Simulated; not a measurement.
The system is NbMoW.

```
W Mo Nb
1.0
     0.00000    2.27316    6.80817
     1.60428    0.00000    6.80817
     1.60428    2.27316    0.00000
W Mo Nb
1 1 1
Direct
  0.66307 0.66307 0.33693
  0.00325 0.00325 0.99675
  0.33368 0.33368 0.66632
```

The cell comes from a database or a generator and needn't be the stable form of this composition.

```yaml
Program: an electronic-structure code
Task: single point
Functional: PBEsol
Potentials_or_basis: all-electron LAPW, scalar-relativistic
Cutoff: 275 eV (chosen from the basis error)
Basis_error_allowed: 0.001 eV/atom
k_mesh: 10 × 10 × 10
Occupations: fermi-dirac, width 0.05 eV
Spin: no spin polarisation
```

On this cell: pressure -7.1 GPa; largest force 0.174 eV/Å; band gap on the k mesh none (metal or under the smearing width).

The same run follows on a disturbed copy (atoms moved at random, drawn with an rms of 0.05 Å):

```
W Mo Nb
1.0
     0.00000    2.27316    6.80817
     1.60428    0.00000    6.80817
     1.60428    2.27316    0.00000
W Mo Nb
1 1 1
Cartesian
  1.6180 2.2246 9.0485
  1.6062 2.2398 0.0844
  1.6224 2.2788 4.5385
```

Question: What changes?

Answer: The energy (extrapolated to zero smearing) moves by +6.2 meV/atom; pressure -6.6 GPa; largest force 0.524 eV/Å; band gap on the k mesh none (metal or under the smearing width).

Forces on the atoms (eV/Å):
```
W   -0.023  0.238  0.160
Mo   0.070  0.031 -0.519
Nb  -0.048 -0.269  0.359
```

Stress tensor (GPa, compression positive):
```
-6.79 -0.01 -0.08
-0.01 -6.63  0.06
-0.08  0.06 -6.45
```

The runs don't all hold the same shells in valence.

Cost: of two timed runs behind this (PBEsol single point; inputs of 3 atoms), the shorter took 81 s of wall time and the longer 4.2 min, on 2 threads of Intel Xeon 6975P-C (Granite Rapids). Launch command: `dft run input.yaml --threads 2 --pin off --max-ram 8192MiB --backend cpu --events-out ev --progress --plain --runs-dir out`. The hosts were shared, so the times are rough. The program was a development build.
